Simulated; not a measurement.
Runs of the program on Ge. The structure is orthorhombic, space group Cmcm (No. 63). The conventional cell has a = 2.976 Å, b = 5.189 Å, c = 4.728 Å, α = 90.00°, β = 90.00°, γ = 90.00°. Ge (site symmetry m2m) is surrounded by 12 Ge at 2.92 to 2.99 Å. This isn't the form of Ge at room conditions, which is diamond.

```csv
task,level,potentials or basis,cell,cutoff (eV),gap on the mesh (eV),pressure (GPa),V0 of scaled cells (Å³/atom),relaxed volume (Å³/atom),B0 (GPa)
relaxation of cell and atoms,RPBE,built-in PAW,relaxed,420,none,0.0,-,19.76,-
equation of state,PBEsol,built-in PAW earlier set,as given,820,-,-,18.38,-,77
relaxation of cell and atoms,PBEsol,built-in PAW,relaxed,420,none,0.0,-,18.36,-
relaxation of cell and atoms,LDA,built-in PAW,relaxed,420,none,0.0,-,17.92,-
equation of state,PBEsol,built-in PAW,as given,420,-,-,18.37,-,77
relaxation of cell and atoms,BLYP,built-in PAW,relaxed,420,none,0.0,-,21.46,-
equation of state,PBEsol,PseudoDojo stringent,as given,1687,-,-,18.41,-,(b)
relaxation of cell and atoms,revPBE,built-in PAW,relaxed,420,none,0.0,-,(a),-
```

Alike in all rows: no spin polarisation; k mesh 10 × 10 × 6; smearing fermi-dirac 0.05 eV.

Problem. Fill in the values left out.

Solution. (a) 19.63; (b) 76.

Caveats: the plane-wave basis is chosen anew once the cell has moved, so the energies of steps on either side of that aren't comparable (some runs); the PAW data sets come from PBE, with cores solved anew for the run's functional, which leaves a small shift of forces and pressure (some runs); the cell was scaled at fixed shape and fractional positions, which overstates the stiffness of a crystal with free parameters, most of all of layers and chains (some runs); the volume moved by over 15 % (some runs).

A k mesh can miss the band edges, and the runs leave out spin-orbit coupling on Ge.

A gap of «none» marks a metal or a gap under the smearing width.

Wall times with 2 atoms in the input: RPBE cell relaxation, 7.7 s; revPBE cell relaxation, 13 s; BLYP cell relaxation, 25 s; PBEsol equation of state (3 runs), 10 to 81 s each; LDA cell relaxation, 36 s; PBEsol cell relaxation, 39 s. They ran on 2 threads of Intel Xeon 6975P-C (Granite Rapids). Each time covers all that its run computed. The hosts were shared with other jobs. The program was a development build.
